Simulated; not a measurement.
# SnS2 (Berndtite-2T): single point with PBE

Crystal: SnS2 (Berndtite-2T).

```
Sn S
1.0
     3.63900    0.00000    0.00000
    -1.81950    3.15147    0.00000
     0.00000    0.00000    5.86800
Sn S
1 2
Cartesian
  0.0000 0.0000 0.0000
  1.8195 1.0505 4.4010
  0.0000 2.1010 1.4670
```

```
Program             : unnamed code
Task                : single point
Functional          : PBE
Potentials or basis : built-in PAW
Cutoff              : 420 eV (not typed: the program's choice for these potentials)
k mesh              : 8 × 8 × 5
Occupations         : gaussian, width 0.024 eV
Spin                : no spin polarisation
```

| Item | Value |
| --- | --- |
| Pressure | 4.3 GPa |
| Largest force | 0.248 eV/Å |
| Band gap on the k mesh | 1.46 eV, indirect (least direct gap 1.95 eV) |

Forces in eV/Å, atoms in the order of the input:
```
Sn   0.000  0.000  0.000
S    0.000  0.000 -0.248
S    0.000  0.000  0.248
```

Stress tensor (GPa, compression positive):
```
4.42 0.00 0.00
0.00 4.42 0.00
0.00 0.00 4.04
```

Levels at points of the mesh, in eV from the valence-band top:
| k point | band 11 | band 12 | band 13 | band 14 | band 15 | band 16 |
| --- | --- | --- | --- | --- | --- | --- |
| (0.00, 0.00, 0.00) | -0.38 | -0.38 | 0.00 | 1.97 | 3.65 | 5.44 |
| (0.00, -0.50, 0.00) | -2.58 | -1.05 | -0.30 | 1.72 | 4.47 | 5.92 |

Run time: 6.1 s on 2 threads of Intel(R) Xeon(R) Processor @ 2.50GHz (Skylake/Cascade Lake), on a shared host, peak memory 0.37 GiB.

Caveat: odd divisions of the mesh miss points on the zone boundary, where band edges often lie, so the gap on the mesh can be too wide; spin-orbit coupling is left out, which moves the levels of the heavy elements; this functional lacks dispersion, which binds the layers, so the pressure and a relaxed spacing across them are unreliable. A k mesh can miss the band edges.
